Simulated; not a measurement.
# BaGa2H2 (P-3m1): convergence with k mesh

Aim: find how far k mesh must go before the results for BaGa2H2 settle, at LDA. This setting moves, with any that are tied to it; all else stays.

All numbers are computed with an electronic-structure code; they aren't measurements. Logs are shortened: lines on timing, memory, paths and dates and some standing lists are left out, and cuts for length are marked.

### Step 1. The crystal as given

It takes space group P-3m1 (No. 164, trigonal). Conventional cell: a = 4.529 Å, b = 4.529 Å, c = 4.899 Å, α = 90.00°, β = 90.00°, γ = 120.00°. Ba (site symmetry -3m) is surrounded by 6 H at 2.68 Å. Ga (site symmetry 3m) has 1 H at 1.69 Å as nearest neighbours. H (site symmetry 3m) is surrounded by 1 Ga at 1.69 Å.

### Step 2. With k mesh 2 × 2 × 2

Input file input.yaml:

```yaml
crystal:
  lattice:
    - [4.5286, 0.0, 0.0]
    - [-2.2643, 3.9218826436, 0.0]
    - [0.0, 0.0, 4.8991]
  atoms:
    - { symbol: Ba, position: [0.0, 0.0, 0.0] }
    - { symbol: Ga, position: [0.6666666667, 0.3333333333, 0.532] }
    - { symbol: Ga, position: [0.3333333333, 0.6666666667, 0.468] }
    - { symbol: H, position: [0.6666666667, 0.3333333333, 0.8768] }
    - { symbol: H, position: [0.3333333333, 0.6666666667, 0.1232] }
hamiltonian:
  xc: lda
  pseudopotentials: { kind: paw }
kpoints:
  mp_grid: { grid: [2, 2, 2] }
scf:
  occupations: { method: gaussian, width: 0.1 }
output:
  forces: true
  stress: true
  eigenvalues: true
```

Potentials or basis: built-in PAW.

The run is started by

```
$ dft run input.yaml --threads 2 --pin off --max-ram 5632MiB --backend cpu --events-out ev --progress --plain --runs-dir out
```

Output:

```text
Warning: RAYON_NUM_THREADS=2 ignored (pool sized by the plan → 2); use --threads N
Engine: dft, aarch64-unknown-linux-gnu
Pseudopotentials: kind: paw
Pseudopotential: Ba, paw, valence charge 10, recommended cutoff 420 eV (normal), Ba.paw
Pseudopotential: Ga, paw, valence charge 13, recommended cutoff 420 eV (normal), Ga.paw
Pseudopotential: H, paw, valence charge 1, recommended cutoff 420 eV (normal), H.paw
Functional definition: SPW92
  exchange = slater_x
  correlation = pw_c
Crystal: 5 atoms, lattice volume = 87.011 Å³
Basis set: ecut = 420 eV, 1691 PW (Γ)
Bands: 24, of which v1, the nominal top of the filled ones, is band 19 counted from 1 (18 counted from 0)
Symmetry: 12 space group operations
Space group: P-3m1 (ITA 164), of the structure as read, at distance tolerance 4.4e-5 Å
k-points: 4 of 8
Non-local potential: Ba, projectors of the file, l = 0: 3, l = 1: 2, l = 2: 2, l = 3: 2
Non-local potential: Ga, projectors of the file, l = 0: 2, l = 1: 2, l = 2: 3, l = 3: 1
Non-local potential: H, projectors of the file, l = 0: 2, l = 1: 1
PAW form: soft (Blöchl's): semilocal exchange-correlation on the pseudo side does not see the compensation charge
PAW frozen core: Ba, regenerated for the run's functional, and the local potential with it (the file was generated under x = pbe(κ = 0.804, μ = 0.2195149727645171), c = pbe(β = 0.06672455060314922))
PAW frozen core: Ga, regenerated for the run's functional, and the local potential with it (the file was generated under x = pbe(κ = 0.804, μ = 0.2195149727645171), c = pbe(β = 0.06672455060314922))
PAW one-centre angular grid: Ba, 194 points (default); XC on 64 Gauss nodes
PAW one-centre angular grid: Ga, 590 points (default); XC on 64 Gauss nodes
PAW one-centre angular grid: H, 110 points (default); XC on 64 Gauss nodes
Initial density: superposition of atomic densities (neutral atoms: chi_scale 0, normalization atom), corrected by the library's trained network
Initial wavefunctions: pseudopotential atomic-orbital guess
Functional: x = slater, c = lda
SCF iter   1: F=—  HF=-13226.244177 eV  |F-HF|=—  |Δ(HF+E_count)|=         —  Δρ=6.65e-3  dr2=6.83e-2  ethr=1.77e-3  ⟨swp⟩=7.8  Hψ=483  notcnv=0
preconditioner: auto → Resta (q_TF=auto, 2.376 Å⁻¹)  ε∞=3.7  [insulator: Δε(μ)=0.148 eV  Ē_g=14.472 eV  σ=0.100 eV  W_gap=0.61  n_scr=20 (ndim 8)  ℏωp=23.9 eV  f_vac=0.000  D(μ)=4.25/eV (n_scr^D=28)  ε∞_Penn≈3.7]
SCF iter   2: F=—  HF=-13226.224567 eV  |F-HF|=—  |Δ(HF+E_count)|=   1.96e-2  Δρ=3.52e-3  dr2=1.37e-2  ethr=1.80e-4  ⟨swp⟩=2.2  Hψ=149  notcnv=0  defer=3
preconditioner: auto → Kerker (q_TF=auto, 2.376 Å⁻¹)  [metal: Δε(μ)=0.079 eV  Ē_g=14.570 eV  σ=0.100 eV  W_gap=0.41  n_scr=20 (ndim 8)  ℏωp=23.9 eV  f_vac=0.000  D(μ)=5.07/eV (n_scr^D=58)]
SCF iter   3: F=—  HF=-13226.221106 eV  |F-HF|=—  |Δ(HF+E_count)|=   3.46e-3  Δρ=1.46e-3  dr2=1.66e-3  ethr=3.60e-5  ⟨swp⟩=2.0  Hψ=163  notcnv=0  defer=3
SCF iter   4: F=—  HF=-13226.220525 eV  |F-HF|=—  |Δ(HF+E_count)|=   5.81e-4  Δρ=5.79e-4  dr2=4.42e-4  ethr=4.38e-6  ⟨swp⟩=2.0  Hψ=165  notcnv=0  defer=3
SCF iter   5: F=—  HF=-13226.220421 eV  |F-HF|=—  |Δ(HF+E_count)|=   1.04e-4  Δρ=1.32e-4  dr2=4.69e-5  ethr=1.16e-6  ⟨swp⟩=2.0  Hψ=159  notcnv=0  defer=3
SCF iter   6: F=—  HF=-13226.220408 eV  |F-HF|=—  |Δ(HF+E_count)|=   1.28e-5  Δρ=7.12e-5  dr2=9.94e-6  ethr=1.23e-7  ⟨swp⟩=2.2  Hψ=122  notcnv=0  defer=3
SCF iter   7: F=—  HF=-13226.220406 eV  |F-HF|=—  |Δ(HF+E_count)|=   2.55e-6  Δρ=2.19e-5  dr2=1.22e-6  ethr=2.62e-8  ⟨swp⟩=1.5  Hψ=98  notcnv=0  defer=3
SCF iter   8: F=-13226.220406 eV  HF=-13226.220406 eV  |F-HF|=1.12e-9  |Δ(HF+E_count)|=   3.02e-7  Δρ=4.95e-6  dr2=2.20e-8  ethr=2.63e-10  ⟨swp⟩=5.8  Hψ=465  notcnv=0
SCF 1 converged in 8 iterations: F = -13226.220406 eV  dr2 = 2.20e-8
SCF converged after 8 iterations
Free energy (F): -13226.220406 eV
Harris-Foulkes:  -13226.220406 eV  (|F-HF|=1.12e-9)
Internal energy: -13226.193956 eV  (E = F + TS)
E sigma→0 (E₀):  -13226.207181 eV
Entropy (-TS):   -0.026450 eV (-5.290 meV/atom)
Fermi energy:    8.081375 eV
--- Per-component energies (eV) ---
  E_band       = -157.438302
  E_kinetic    = 428.335157
  E_local      = -4619.158959  (includes V_loc(G=0)·N_el)
  E_nonlocal   = 913.576702
  E_hartree    = 2130.630924
  E_xc         = -322.683030
  E_vxc        = -276.801423  (∫ρ·V_xc dr)
  E_paw        = -8882.371140  (= ΣΔE_a)
  E_vpaw       = -864.646818  (= ΣTr[D̂ρ^β])
  E_aug_tail   = -0.002609  (compensation charges beyond the density's cutoff)
  E_ewald      = -2878.260477
  E_core_change = 3.739475  (= ΣΔE_core)
  E_smearing   = -0.026450  (= −TS)
  E_closure    = 0.000000  (closes the sum)
  Σ components = -13226.220406   (vs F -13226.220406, Δ=0.00e0)
--- Forces (eV/Å), atoms counted from 1 ---
  atom   1  Ba    -0.00000000    -0.00000000     0.00000000
  atom   2  Ga     0.00000000    -0.00000000     0.33100384
  atom   3  Ga     0.00000000     0.00000000    -0.33100384
  atom   4  H      0.00000000    -0.00000000    -0.11655178
  atom   5  H      0.00000000     0.00000000     0.11655178
  max |Σ_I F_I| component: 3.70e-17 eV/Å
--- Stress (GPa, compression-positive) ---
       -3.708144       0.000000       0.000000
        0.000000      -3.708144      -0.000000
       -0.000000      -0.000000      -4.305793
  P = ⅓ Tr σ = -3.9074 GPa (-39.074 kbar)
--- Band table (eV) ---
  k-point 0: bands = ["-19.4144", "-6.7930", "-6.7075", "-6.7075", "-6.6882", "-6.6882", "-6.5948", "-6.5591", "-6.5591", "-6.5193", "-6.5193", "-4.7258", "-4.4462", "-4.4462", "-1.0928", "3.7850", "5.0984", "7.6875", "7.6875", "8.4882", "11.7460", "11.7460", "11.8190", "12.2424"]
  k-point 1: bands = ["-19.4080", "-6.7833", "-6.7103", "-6.7103", "-6.6901", "-6.6901", "-6.5887", "-6.5517", "-6.5517", "-6.5253", "-6.5253", "-5.0499", "-4.4290", "-4.4290", "0.0739", "1.9150", "6.1501", "8.1271", "8.4996", "8.4996", "9.6549", "9.6549", "10.3806", "10.3807"]
  k-point 2: bands = ["-19.3821", "-6.8117", "-6.7950", "-6.7825", "-6.6911", "-6.6504", "-6.6298", "-6.5495", "-6.5200", "-6.4726", "-6.4375", "-5.0772", "-4.5830", "-4.5597", "1.0885", "1.4106", "5.2101", "6.4240", "7.3094", "8.0670", "10.0051", "11.0527", "11.3198", "12.9994"]
  k-point 3: bands = ["-19.3770", "-6.8187", "-6.7936", "-6.7639", "-6.7082", "-6.6310", "-6.6237", "-6.5629", "-6.5193", "-6.4590", "-6.4384", "-4.9922", "-4.7786", "-4.5104", "0.5415", "2.3815", "4.3830", "5.1531", "6.6183", "9.9573", "12.2872", "12.7582", "13.3573", "13.5215"]
```

Wall time 0.61 s (2 threads of Arm Neoverse V2, shared host); peak memory 0.31 GiB.

What came out:

| Quantity | Value |
| --- | --- |
| Free energy | -13226.2204 eV |
| Pressure | -3.9 GPa |
| Largest force | 0.331 eV/Å |
| Band gap on the k mesh | none (metal or under the smearing width) |

### Step 3. With k mesh 3 × 3 × 2

Changes to input.yaml since step 2:

```diff
@@ -15,3 +15,3 @@
 kpoints:
-  mp_grid: { grid: [2, 2, 2] }
+  mp_grid: { grid: [3, 3, 2] }
 scf:
```

Potentials or basis: built-in PAW.

The run is started by

```
$ dft run input.yaml --threads 2 --pin off --max-ram 5632MiB --backend cpu --events-out ev --progress --plain --runs-dir out
```

Wall time 0.7 s (2 threads of Arm Neoverse V2, shared host); peak memory 0.31 GiB.

Results:

```
Free energy            : -13226.9486 eV
Pressure               : -2.9 GPa
Largest force          : 0.118 eV/Å
Band gap on the k mesh : none (metal or under the smearing width)
```

### Step 4. With k mesh 3 × 3 × 3

Changes to input.yaml since step 3:

```diff
@@ -15,3 +15,3 @@
 kpoints:
-  mp_grid: { grid: [3, 3, 2] }
+  mp_grid: { grid: [3, 3, 3] }
 scf:
```

The run is started by

```
$ dft run input.yaml --threads 2 --pin off --max-ram 5632MiB --backend cpu --events-out ev --progress --plain --runs-dir out
```

It took 0.8 s on 2 threads of Arm Neoverse V2, shared host; peak memory 0.32 GiB.

What came out:

- Free energy: -13227.0314 eV
- Pressure: -4.0 GPa
- Largest force: 0.201 eV/Å
- Band gap on the k mesh: 0.25 eV, direct

### Step 5. With k mesh 4 × 4 × 3

Changes to input.yaml since step 4:

```diff
@@ -15,3 +15,3 @@
 kpoints:
-  mp_grid: { grid: [3, 3, 3] }
+  mp_grid: { grid: [4, 4, 3] }
 scf:
```

The run is started by

```
$ dft run input.yaml --threads 2 --pin off --max-ram 5632MiB --backend cpu --events-out ev --progress --plain --runs-dir out
```

It took 0.91 s on 2 threads of Arm Neoverse V2, shared host; peak memory 0.32 GiB.

What came out:

```
Free energy            : -13227.2381 eV
Pressure               : -4.0 GPa
Largest force          : 0.017 eV/Å
Band gap on the k mesh : none (metal or under the smearing width)
```

### Step 6. With k mesh 5 × 5 × 4

Changes to input.yaml since step 5:

```diff
@@ -15,3 +15,3 @@
 kpoints:
-  mp_grid: { grid: [4, 4, 3] }
+  mp_grid: { grid: [5, 5, 4] }
 scf:
```

Potentials or basis: built-in PAW.

The run is started by

```
$ dft run input.yaml --threads 2 --pin off --max-ram 5632MiB --backend cpu --events-out ev --progress --plain --runs-dir out
```

Run time: 1.5 s. Hardware: 2 threads of Arm Neoverse V2, shared host; peak memory 0.35 GiB.

The run converged. Its results:

```yaml
Free_energy: -13227.2849 eV
Pressure: -3.7 GPa
Largest_force: 0.038 eV/Å
Band_gap_on_the_k_mesh: none (metal or under the smearing width)
```

### Step 7. With k mesh 6 × 6 × 5

Changes to input.yaml since step 6:

```diff
@@ -15,3 +15,3 @@
 kpoints:
-  mp_grid: { grid: [5, 5, 4] }
+  mp_grid: { grid: [6, 6, 5] }
 scf:
```

The run is started by

```
$ dft run input.yaml --threads 2 --pin off --max-ram 5632MiB --backend cpu --events-out ev --progress --plain --runs-dir out
```

It took 2 s on 2 threads of Arm Neoverse V2, shared host; peak memory 0.36 GiB.

The run converged. Its results:

```yaml
Free_energy: -13227.3064 eV
Pressure: -3.6 GPa
Largest_force: 0.039 eV/Å
Band_gap_on_the_k_mesh: none (metal or under the smearing width)
```

### Step 8. With k mesh 8 × 8 × 6

Changes to input.yaml since step 7:

```diff
@@ -15,3 +15,3 @@
 kpoints:
-  mp_grid: { grid: [6, 6, 5] }
+  mp_grid: { grid: [8, 8, 6] }
 scf:
```

The run is started by

```
$ dft run input.yaml --threads 2 --pin off --max-ram 5632MiB --backend cpu --events-out ev --progress --plain --runs-dir out
```

Wall time 3.5 s (2 threads of Arm Neoverse V2, shared host); peak memory 0.39 GiB.

Results (log left out):

| Item | Value |
| --- | --- |
| Free energy | -13227.3143 eV |
| Pressure | -3.6 GPa |
| Largest force | 0.043 eV/Å |
| Band gap on the k mesh | none (metal or under the smearing width) |

### Step 9. With k mesh 9 × 9 × 8

Changes to input.yaml since step 8:

```diff
@@ -15,3 +15,3 @@
 kpoints:
-  mp_grid: { grid: [8, 8, 6] }
+  mp_grid: { grid: [9, 9, 8] }
 scf:
```

Potentials or basis: built-in PAW.

The run is started by

```
$ dft run input.yaml --threads 2 --pin off --max-ram 5632MiB --backend cpu --events-out ev --progress --plain --runs-dir out
```

It took 5.4 s on 2 threads of Arm Neoverse V2, shared host; peak memory 0.42 GiB.

It converged, with:

| Property | Result |
| --- | --- |
| Free energy | -13227.3159 eV |
| Pressure | -3.6 GPa |
| Largest force | 0.043 eV/Å |
| Band gap on the k mesh | none (metal or under the smearing width) |

### Step 10. With k mesh 11 × 11 × 9

Changes to input.yaml since step 9:

```diff
@@ -15,3 +15,3 @@
 kpoints:
-  mp_grid: { grid: [9, 9, 8] }
+  mp_grid: { grid: [11, 11, 9] }
 scf:
```

The run is started by

```
$ dft run input.yaml --threads 2 --pin off --max-ram 5632MiB --backend cpu --events-out ev --progress --plain --runs-dir out
```

Run time: 8.1 s. Hardware: 2 threads of Arm Neoverse V2, shared host; peak memory 0.47 GiB.

The run converged. Its results:

```
Free energy            : -13227.3172 eV
Pressure               : -3.5 GPa
Largest force          : 0.043 eV/Å
Band gap on the k mesh : none (metal or under the smearing width)
```

### Step 11. Result

| k mesh | energy less the tightest run, at zero smearing (meV/atom) | pressure (GPa) | largest force (eV/Å) | gap on the mesh (eV) | SCF cycles | CPU time (s) | peak memory (GiB) |
| --- | --- | --- | --- | --- | --- | --- | --- |
| 2 × 2 × 2 | 221.82 | -3.91 | 0.331 | 0.000 | 8 | 1.1 | 0.31 |
| 3 × 3 × 2 | 74.80 | -2.85 | 0.118 | 0.000 | 6 | 1.2 | 0.31 |
| 3 × 3 × 3 | 57.47 | -3.98 | 0.201 | 0.248 | 7 | 1.4 | 0.32 |
| 4 × 4 × 3 | 16.05 | -3.97 | 0.017 | 0.000 | 7 | 1.6 | 0.32 |
| 5 × 5 × 4 | 6.63 | -3.66 | 0.038 | 0.000 | 8 | 2.9 | 0.35 |
| 6 × 6 × 5 | 2.08 | -3.60 | 0.039 | 0.000 | 7 | 3.8 | 0.36 |
| 8 × 8 × 6 | 0.52 | -3.56 | 0.043 | 0.000 | 8 | 6.8 | 0.39 |
| 9 × 9 × 8 | 0.18 | -3.56 | 0.043 | 0.000 | 7 | 11 | 0.42 |
| 11 × 11 × 9 | 0.00 | -3.54 | 0.043 | 0.000 | 8 | 16 | 0.47 |

Against the tightest run, the energy stays within 1 meV/atom from 8 × 8 × 6 on; the pressure stays within 0.1 GPa from 6 × 6 × 5 on; the largest force stays within 0.005 eV/Å from 5 × 5 × 4 on; the gap on the mesh stays within 0.01 eV from 4 × 4 × 3 on. Meshes of other sizes hit other points, so gaps and Fermi surfaces needn't settle smoothly. The tightest run that finished is the yardstick and may itself not be fully converged.

Caveats: the PAW data sets come from PBE, with cores solved anew for the run's functional, which leaves a small shift of forces and pressure.
